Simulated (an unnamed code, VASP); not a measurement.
# B26P27 (V_B): VASP beside the unnamed code, part 2 of 2

One calculation is typed for both programs; each brings its own data sets. How far apart do they land? Of the first pair: The structure shown is the start of the unnamed-code relaxation below; VASP solves that cell, so the two are compared at the walk's first step.

VASP 6.6.1 and the unnamed code.

So far: Starting point; the unnamed code: relaxation, r2SCAN.

**3. VASP: single point, r2SCAN, start cell, pair 1**

Level of this step: r2SCAN; plane waves and PAW (B, P) (VASP).

The same cell, functional and mesh now go to VASP, with its own data sets.

Lines of VASP's logs that name or quote its potential files are left out.

INCAR

```
SYSTEM = B26P27
PREC = Accurate
ENCUT = 460
EDIFF = 1E-06
NELM = 120
ISMEAR = 0
SIGMA = 0.01
LREAL = Auto
ALGO = Normal
METAGGA = R2SCAN
LASPH = .TRUE.
NELECT = 216
NBANDS = 152
LORBIT = 11
LWAVE = .FALSE.
LCHARG = .FALSE.
ISIF = 2
ISYM = 0
GGA_COMPAT = .FALSE.
EFERMI = MIDGAP
LMIXTAU = .TRUE.
KPAR = 4
```

POSCAR

```
B26P27
1.0
    0.0000000000      6.9066245691      6.9066245691
    6.9066245691      0.0000000000      6.9066245691
    6.9066245691      6.9066245691      0.0000000000
B P
26 27
Direct
    0.0000746385      0.0049592242      0.9947316523
    0.0003858614      0.0026571591      0.3363156600
    0.9981493130      0.0013200370      0.6620791320
    0.0047114187      0.3352465415      0.9951697099
    0.0007144590      0.3337706396      0.3378093708
    0.9962754599      0.3298604083      0.6697291787
    0.9949129999      0.6673906992      0.9993100827
    0.9977547643      0.6642952652      0.3395842610
    0.9967518866      0.6634399270      0.6676144698
    0.3343106284      0.9962451991      0.0054812593
    0.3347947289      0.0030331025      0.3350214677
    0.3392594279      0.9961958986      0.6661387852
    0.3369444041      0.3345694379      0.9939642731
    0.3297538439      0.3392140367      0.3332706124
    0.3387102450      0.3313044566      0.6676172208
    0.3361360498      0.6684215211      0.0016638374
    0.3324476344      0.6720990773      0.3286331807
    0.3305385977      0.6623934679      0.6693760394
    0.6684470039      0.9979126562      0.0048882779
    0.6633568184      0.0022361864      0.3296347553
    0.6625866882      0.0010357447      0.6720654139
    0.6615869958      0.3382377277      0.9989611423
    0.6619478812      0.3356016353      0.3378748152
    0.6609707035      0.6703761662      0.0024478672
    0.6622536746      0.6660113713      0.3390028626
    0.6692198126      0.6709716090      0.6646235008
    0.2452356405      0.2495769797      0.2497585445
    0.2488434810      0.2463111297      0.5821696923
    0.2551635727      0.2511656718      0.9149780673
    0.2460281405      0.5809940818      0.2507841541
    0.2553769909      0.5790414637      0.5812926358
    0.2538939221      0.5785470109      0.9144727554
    0.2461509936      0.9194839587      0.2543319797
    0.2464952283      0.9223864619      0.5806513674
    0.2482287090      0.9196257067      0.9116112273
    0.5842844735      0.2444888213      0.2545967980
    0.5853531576      0.2510688807      0.5863941871
    0.5850797245      0.2517991216      0.9104308388
    0.5869952767      0.5783482163      0.2532377404
    0.5878600986      0.5778198829      0.5831079943
    0.5809171991      0.5892898853      0.9164494083
    0.5790550739      0.9142350126      0.2550405024
    0.5821536207      0.9219219079      0.5785483864
    0.5845948277      0.9217268054      0.9151231454
    0.9220449782      0.2471288953      0.2462870948
    0.9108183653      0.2498963832      0.5858174944
    0.9192975435      0.2438664478      0.9193487986
    0.9207214662      0.5784466001      0.2528389204
    0.9135551581      0.5894257693      0.5826069536
    0.9223064662      0.5827602847      0.9160617371
    0.9211551803      0.9155195764      0.2447680460
    0.9228681733      0.9146262312      0.5820042714
    0.9155798085      0.9216358782      0.9116434428
```

KPOINTS

```
Points of the shifted mesh
8
Reciprocal
 0.2500000000  0.2500000000  0.2500000000 1
 0.2500000000  0.2500000000  0.7500000000 1
 0.2500000000  0.7500000000  0.2500000000 1
 0.2500000000  0.7500000000  0.7500000000 1
 0.7500000000  0.2500000000  0.2500000000 1
 0.7500000000  0.2500000000  0.7500000000 1
 0.7500000000  0.7500000000  0.2500000000 1
 0.7500000000  0.7500000000  0.7500000000 1
```

PAW data sets: B and P (PBE family, release 64).

Launch:

```bash
$ mpirun -np 8 vasp_std
```

Numbers of over 12 decimals in the logs are rounded to 6 here.

Log:

```text
[banner, memory and clock lines left out]
running    8 mpi-ranks, on    1 nodes
[...]
|                                                                             |
|           W    W    AA    RRRRR   N    N  II  N    N   GGGG   !!!           |
|           W    W   A  A   R    R  NN   N  II  NN   N  G    G  !!!           |
|           W    W  A    A  R    R  N N  N  II  N N  N  G       !!!           |
|           W WW W  AAAAAA  RRRRR   N  N N  II  N  N N  G  GGG   !            |
|           WW  WW  A    A  R   R   N   NN  II  N   NN  G    G                |
|           W    W  A    A  R    R  N    N  II  N    N   GGGG   !!!           |
|                                                                             |
|     For optimal performance we recommend to set                             |
|       NCORE = 2 up to number-of-cores-per-socket                            |
|     NCORE specifies how many cores store one orbital (NPAR=cpu/NCORE).      |
|     This setting can greatly improve the performance of VASP for DFT.       |
[...]
DAV:   5    -0.481702852924E+03   -0.36902E-01   -0.36812E-01  3016   0.118E+00BRMIX: very serious problems
 the old and the new charge density differ
 old charge density:   213.00000 new  216.00000
BRMIX: very serious problems
 the old and the new charge density differ
 old charge density:   213.00000 new  216.00000
BRMIX: very serious problems
 the old and the new charge density differ
 old charge density:   213.00000 new  216.00000
BRMIX: very serious problems
 the old and the new charge density differ
 old charge density:   213.00000 new  216.00000
    0.386E+01
DAV:   6    -0.452199368555E+03    0.29503E+02   -0.24544E+01  2824   0.107E+01    0.239E+01
DAV:   7    -0.424088848188E+03    0.28111E+02   -0.68618E+00  3072   0.633E+00    0.541E+00
DAV:   8    -0.429320996207E+03   -0.52321E+01   -0.99532E+00  2608   0.744E+00    0.322E+00
DAV:   9    -0.431027447631E+03   -0.17065E+01   -0.11270E+00  2680   0.301E+00    0.271E+00
[...]
DAV:  17    -0.431040368921E+03    0.64130E-04   -0.47673E-05  2624   0.265E-02    0.243E-02
DAV:  18    -0.431040443896E+03   -0.74975E-04   -0.52421E-05  2560   0.260E-02    0.999E-03
DAV:  19    -0.431040444824E+03   -0.92802E-06   -0.31204E-06  2112   0.638E-03
   1 F= -.43104044E+03 E0= -.43104044E+03  d E =0.000000E+00
```

From OUTCAR (step 3):

```text
  Total        5.7042737      5.5176180      5.9827780     -1.0275622     -2.8160861     -0.6094902
  in kB       13.8702214     13.4163588     14.5474182     -2.4985680     -6.8474515     -1.4820053
  external PRESSURE =      13.9446661 kB  Pullay stress =       0.0000000 kB

 POSITION                                       TOTAL-FORCE (eV/Angst)
 -----------------------------------------------------------------------------------
      6.90449      6.87075      0.03477        -0.613049      0.587714     -0.668776
      2.34116      2.32547      0.02102        -0.785181     -0.440321     -0.349419
      4.58185     11.46657      6.90296         0.480991      0.559073      1.021621
      9.18869      6.90580      2.34796        -0.266046      0.532405     -0.523935
      4.63835      2.33806      2.31016        -0.650254      0.220510     -0.581522
      6.90379     11.50647      9.15912        -0.680715      0.029764      0.443104
     11.51128     13.77335     11.48091         0.273709      1.250275      1.136242
      6.93342      9.23650     11.47916        -0.547899     -0.656642      0.614517
      9.19309     11.49515     11.46632        -0.054143      0.651541      1.369575
      6.91855      2.34681      9.18965         0.091376     -0.821304      0.503320
      2.33482      4.62617      2.33325        -0.122413     -0.542260     -0.546649
     11.48112      6.94391      9.22349         0.185887     -1.178149     -0.174421
      9.17568      9.19209      4.63789         0.325094      1.170631     -0.505766
      4.64460      4.57926      4.62031        -1.156169      0.563397     -0.842520
[...]
-----------------------------------------------------------------------------------
    total drift:                                0.010319     -0.012436     -0.007611

  FREE ENERGIE OF THE ION-ELECTRON SYSTEM (eV)
  ---------------------------------------------------
  free  energy   TOTEN  =      -431.0404448241 eV

  energy  without entropy=     -431.0404448241  energy(sigma->0) =     -431.04044482

[... 2 further parts left out ...]
```

The cell is charged against a uniform background.

The run ends at a pressure of 1.39 GPa, with forces up to 2.2 eV/Å.

**4. Side by side**

Known differences besides the potentials themselves: VASP keeps PBE cores, the unnamed code makes them for the functional; fixed occupations in the unnamed code, narrow Gaussian smearing in VASP; the cutoff is 500 eV in the unnamed code and 460 eV in VASP (PREC = Accurate, projectors in real space). Total energies have different zeros and are not compared.

Forces on 10 of the 53 atoms, those with the largest forces and the largest differences (eV/Å; atoms numbered as in POSCAR):

```
atom        unnamed x, y, z           VASP x, y, z
  B7    0.276, 1.249, 1.138    0.274, 1.250, 1.136
 B18  -0.087, -0.109, 1.706  -0.093, -0.104, 1.707
 P34  -0.402, 1.139, -1.275  -0.400, 1.132, -1.272
 P36   0.665, -1.442, 1.514   0.661, -1.446, 1.508
 P38   -0.044, 0.300, 0.189   -0.019, 0.314, 0.164
 P40   0.626, 0.263, -0.498   0.638, 0.240, -0.477
 P43  -0.175, 1.751, -0.073  -0.169, 1.750, -0.074
 P46  0.236, -0.363, -0.028  0.210, -0.345, -0.009
 P47   1.145, -1.500, 0.903   1.138, -1.496, 0.904
 P50  0.087, -1.270, -1.138  0.084, -1.268, -1.134
```

The forces differ by 7.0 meV/Å r.m.s., which is 1.0 % of the r.m.s. force of 0.722 eV/Å (both taken over all components). The cell carries a charge of -3 e against a uniform background, so its pressure also hangs on how the neutralising background is counted, and in a defect's cell a gap may be the spacing between its levels.

**5. The unnamed code: relaxation, r2SCAN**

This run makes the geometry at which the two programs are then compared.

The structure compared here is the end of the unnamed-code relaxation.

This is the run of step 2 again, met here at its other cell.

**6. VASP: single point, r2SCAN, relaxed atoms in a fixed cell, pair 2**

The same cell, functional and mesh now go to VASP, with its own data sets.

INCAR is that of step 3.

POSCAR

```
B26P27
1.0
    0.0000000000      6.9066245700      6.9066245700
    6.9066245700      0.0000000000      6.9066245700
    6.9066245700      6.9066245700      0.0000000000
B P
26 27
Direct
    0.9995842238      0.0006334574      0.9996515592
    0.9995505035      0.0007301162      0.3339184529
    0.0017006589      0.0041991498      0.6639468284
    0.0003596291      0.3321234646      0.0004606178
    0.0017006281      0.3308257163      0.3372865224
    0.0016429363      0.3305753046      0.6637207785
    0.0003328214      0.6673274093      0.0004670648
    0.9995720374      0.6665349829      0.3338054147
    0.0003648989      0.6673244255      0.6653046873
    0.3338445172      0.0007172653      0.9996316663
    0.3336940711      0.0006025650      0.3338126861
    0.3337497316      0.0006298469      0.6658225849
    0.3372138973      0.3308256873      0.0017655595
    0.3337250217      0.3327070356      0.3338251234
    0.3379561909      0.3307118249      0.6638780247
    0.3337176182      0.6665145267      0.9996454964
    0.3338358947      0.6664708987      0.3339068683
    0.3372908340      0.6685596098      0.6639943729
    0.6638848133      0.0041455133      0.0018113838
    0.6657318959      0.0006541065      0.3338452948
    0.6637661593      0.0049152322      0.6638578973
    0.6636310807      0.3305652597      0.0017404427
    0.6637820124      0.3307069967      0.3380086807
    0.6652100598      0.6673291343      0.0004594573
    0.6639180784      0.6685961822      0.3373175522
    0.6636625737      0.6685744343      0.6637199916
    0.2486481750      0.2516278300      0.2487349393
    0.2488267443      0.2516500485      0.5848107552
    0.2514563001      0.2512490887      0.9154437026
    0.2501451987      0.5831514459      0.2502310764
    0.2514423014      0.5822742542      0.5844578810
    0.2514476535      0.5823031996      0.9154825473
    0.2501325818      0.9170448530      0.2502119289
    0.2485970801      0.9154956352      0.5848430593
    0.2501506094      0.9170820468      0.9162748136
    0.5847015380      0.2516395051      0.2489256993
    0.5861779370      0.2531567117      0.5862605720
    0.5851220674      0.2520958850      0.9104659063
    0.5843868213      0.5822636716      0.2515213382
    0.5852178174      0.5772621624      0.5852190342
    0.5841297899      0.5821963377      0.9153417901
    0.5847192787      0.9155326463      0.2487543336
    0.5847527238      0.9157225183      0.5848127052
    0.5843678501      0.9184180443      0.9154139640
    0.9153667185      0.2512459635      0.2515257411
    0.9104227766      0.2520953357      0.5851839487
    0.9152533283      0.2510296054      0.9153352872
    0.9154201333      0.5823001065      0.2515511283
    0.9152835044      0.5822032229      0.5842157541
    0.9165604423      0.5834575229      0.9166435888
    0.9161772786      0.9170943718      0.2502300833
    0.9153512464      0.9184006738      0.5844412204
    0.9153725881      0.9184433219      0.9154273465
```

KPOINTS is that of step 3.

Launch:

```bash
$ mpirun -np 8 vasp_std
```

Log:

```text
[banner, memory and clock lines left out]
running    8 mpi-ranks, on    1 nodes
[...]
[... a notice as in an earlier step ...]

 [... a notice as in an earlier step ...]

 LDA part: xc-table for (None), standard interpolation
 POSCAR, INCAR and KPOINTS ok, starting setup
[...]
entering main loop
       N       E                     dE             d eps       ncg     rms          rms(c)
DAV:   1     0.525269827334E+03    0.52527E+03   -0.90343E+04  2432   0.118E+03
DAV:   2    -0.419775690304E+03   -0.94505E+03   -0.89093E+03  2960   0.212E+02
DAV:   3    -0.481699759783E+03   -0.61924E+02   -0.60954E+02  3040   0.509E+01
DAV:   4    -0.483030280103E+03   -0.13305E+01   -0.13198E+01  3080   0.789E+00
DAV:   5    -0.483066754782E+03   -0.36475E-01   -0.36386E-01  3016   0.117E+00BRMIX: very serious problems
 the old and the new charge density differ
 old charge density:   213.00000 new  216.00000
BRMIX: very serious problems
 the old and the new charge density differ
 old charge density:   213.00000 new  216.00000
BRMIX: very serious problems
 the old and the new charge density differ
 old charge density:   213.00000 new  216.00000
BRMIX: very serious problems
 the old and the new charge density differ
 old charge density:   213.00000 new  216.00000
    0.384E+01
DAV:   6    -0.453657743739E+03    0.29409E+02   -0.24493E+01  2792   0.106E+01    0.238E+01
DAV:   7    -0.425698388751E+03    0.27959E+02   -0.67570E+00  3064   0.627E+00    0.547E+00
DAV:   8    -0.431012805664E+03   -0.53144E+01   -0.98322E+00  2608   0.739E+00    0.320E+00
DAV:   9    -0.432585606094E+03   -0.15728E+01   -0.10907E+00  2688   0.298E+00    0.268E+00
[...]
DAV:  21    -0.432594729471E+03    0.27508E-05   -0.20695E-07  1408   0.155E-03    0.968E-03
DAV:  22    -0.432594734137E+03   -0.46666E-05   -0.16785E-06  1672   0.395E-03    0.532E-03
DAV:  23    -0.432594734155E+03   -0.17346E-07   -0.29279E-07  1408   0.141E-03
   1 F= -.43259473E+03 E0= -.43259473E+03  d E =0.000000E+00
```

Parts of OUTCAR (step 6):

```text
  Total        4.1503648      4.1681071      4.1533315     -1.2023159     -1.2045367     -1.2061131
  in kB       10.0918158     10.1349568     10.0990294     -2.9234901     -2.9288900     -2.9327233
  external PRESSURE =      10.1086007 kB  Pullay stress =       0.0000000 kB

 POSITION                                       TOTAL-FORCE (eV/Angst)
 -----------------------------------------------------------------------------------
      6.90859     13.80797      6.90813        -0.000709     -0.001314     -0.001963
      2.31129      9.20977      6.90856        -0.001981      0.000083      0.001942
      4.61463      4.59738      0.04075         0.006039     -0.006647     -0.006880
      2.29703      0.00567      2.29634         0.000812      0.000299      0.004253
      4.61440      2.34126      2.29663         0.004390     -0.000456     -0.005089
      6.86723      4.59542      2.29451         0.004577     -0.004817     -0.003920
      4.61221      0.00552      4.61128        -0.004816      0.001589      0.002204
      6.90898      9.20914     11.50718        -0.004751     -0.000525     -0.002266
      9.20397      4.59753      4.61148         0.002060      0.005237     -0.001215
      6.90903      9.20982      2.31069         0.003539     -0.000431     -0.000174
      2.30968      4.61022      2.30886         0.001111      0.001403      0.001219
      4.60294      6.90367      2.30943         0.001358     -0.001833     -0.000906
      2.29708      2.34120      4.61390        -0.003841      0.001136      0.003643
      4.60349      4.61052      4.60280        -0.002368     -0.001118     -0.003209
[...]
-----------------------------------------------------------------------------------
    total drift:                               -0.003008     -0.024886     -0.004867

  FREE ENERGIE OF THE ION-ELECTRON SYSTEM (eV)
  ---------------------------------------------------
  free  energy   TOTEN  =      -432.5947341546 eV

  energy  without entropy=     -432.5947341546  energy(sigma->0) =     -432.59473415

[... 1 part as in an earlier step ...]

[... 1 further part left out ...]
```

The run ends at a pressure of 1.01 GPa, with forces up to 0.045 eV/Å.

**7. Side by side**

Compared:

```
              quantity  unnamed  VASP  difference
gap on the k mesh (eV)   0.687  0.709      -0.022
```

The largest component of a force difference here is 29 meV/Å. A gap on the mesh is an upper bound, since the band edges may lie between its points. The cell carries a charge of -3 e against a uniform background, so its pressure also hangs on how the neutralising background is counted, and in a defect's cell a gap may be the spacing between its levels.

**8. Results**

| Property | Result |
| --- | --- |
| r.m.s. force difference (single point, r2SCAN, start cell, pair 1) | 0.97 % of the r.m.s. force |
| difference in gap on the k mesh (single point, r2SCAN, relaxed atoms in a fixed cell, pair 2) | -0.022 eV |
| r.m.s. force difference (single point, r2SCAN, relaxed atoms in a fixed cell, pair 2) | 7.3 meV/Å |

In words: The r.m.s. force difference is 7.3 meV/Å (single point, r2SCAN, relaxed atoms in a fixed cell, pair 2), within the 12 meV/Å picked in this series as the mark of a large difference. Such differences can come from data sets, numerical settings and the points named under the comparisons, not from the functional's error against experiment.

[Lines on the potential files, build, host, timing and source positions are cut from VASP's logs without a mark.]

[Logs are printed without paths, hosts, clocks, repeated set-up lines and the standing remarks that a program may print on its own settings, such as how far it seeks lower states.]

[Hosts, paths, dates, database ids (printed as entryN), source tags and the programs' standing remarks are cut or masked in the printed files.]

[VASP runs that did not converge can be left out without a line of their own.]
